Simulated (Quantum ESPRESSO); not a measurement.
## BiSe: equation of state with PBE

Crystal: BiSe.

```xyz
2
Lattice="0.0000 2.9950 2.9950 2.9950 0.0000 2.9950 2.9950 2.9950 0.0000" Properties=species:S:1:pos:R:3 pbc="T T T"
Bi    0.0000    0.0000    0.0000
Se    2.9950    2.9950    2.9950
```

Measurements of this composition are mostly on another form, of space group No. 164.

- Program: Quantum ESPRESSO 7.5
- Task: equation of state
- Functional: PBE
- Potentials or basis: SSSP 1.3 efficiency PBE
- Cutoff: 748 eV
- Density cutoff: 5987 eV
- k mesh: 8 × 8 × 8
- Occupations: fermi-dirac, width 0.05 eV
- Spin: no spin polarisation

```
Equilibrium volume : 29.27 Å³/atom (rough: see the caveat)
Bulk modulus       : 56 GPa (rough)
```

Energy against volume, from the lowest point:
```
volume (Å³/atom)  energy (meV/atom)
          25.253             120.87
          25.791              86.26
          26.328              58.23
          26.865              36.12
          27.403              19.37
          27.940               7.49
          28.477               0.00
```

All runs of the series together: 66 s on 2 threads of AMD EPYC 9R45 96-Core Processor (Zen 5), on a shared host.

Caveat: the minimum lies near or beyond the end of the volumes run.
